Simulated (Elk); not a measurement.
# HfB: band structure with LDA

HfB:

```xyz
2
Lattice="0.0000 2.3100 2.3100 2.3100 0.0000 2.3100 2.3100 2.3100 0.0000" Properties=species:S:1:pos:R:3 pbc="T T T"
Hf    2.3100    2.3100    2.3100
B     0.0000    0.0000    0.0000
```

* Program: Elk 11.2.3 (patched build)
* Task: band structure
* Functional: LDA
* Potentials or basis: APW+lo
* rgkmax: 8
* k mesh: 10 × 10 × 10
* Occupations: fermi-dirac, width 0.05 eV
* Spin: no spin polarisation
* Band path: G-X-W-K-G-L-U-W-L-K
* tasks: [0, 21]
* Muffin-tin radii: Hf 2.48, B 1.59 bohr
* gmaxvr: 14
* lmaxapw: 9
* lmaxo: 8
* nrmtscf: 1.5
* nempty: 8
* epspot: 1e-06
* epsengy: 1e-05
* maxscl: 120
* tforce: yes

| Quantity | Value |
| --- | --- |
| Band gap along the path | none (metal or under the smearing width) |
| Density of states at the Fermi level | 1.25 states/eV per cell |

Levels at the corners of the path, in eV from the Fermi level:
| point | band 13 | band 14 | band 15 | band 16 | band 17 | band 18 |
| --- | --- | --- | --- | --- | --- | --- |
| Γ | 2.12 | 2.12 | 2.12 | 4.06 | 4.06 | 4.06 |
| X | -1.13 | -0.82 | 2.47 | 2.47 | 6.20 | 7.82 |
| W | -1.28 | -1.28 | -1.27 | 5.50 | 5.50 | 7.83 |
| K | -2.13 | -1.12 | 0.31 | 3.12 | 6.77 | 7.95 |
| Γ | 2.12 | 2.12 | 2.12 | 4.06 | 4.06 | 4.06 |
| L | -3.82 | -1.40 | -1.40 | 6.43 | 6.43 | 7.50 |
| U | -2.13 | -1.12 | 0.31 | 3.12 | 6.77 | 7.95 |
| W | -1.28 | -1.28 | -1.27 | 5.50 | 5.50 | 7.83 |
| L | -3.82 | -1.40 | -1.40 | 6.43 | 6.43 | 7.50 |
| K | -2.13 | -1.12 | 0.31 | 3.12 | 6.77 | 7.95 |

Run time: 18 s on 2 threads of Arm Neoverse V1, with other jobs on the host, peak memory 0.1 GiB.

Caveat: spin-orbit coupling is left out, which moves the levels of the heavy elements; some core charge leaks from the spheres.
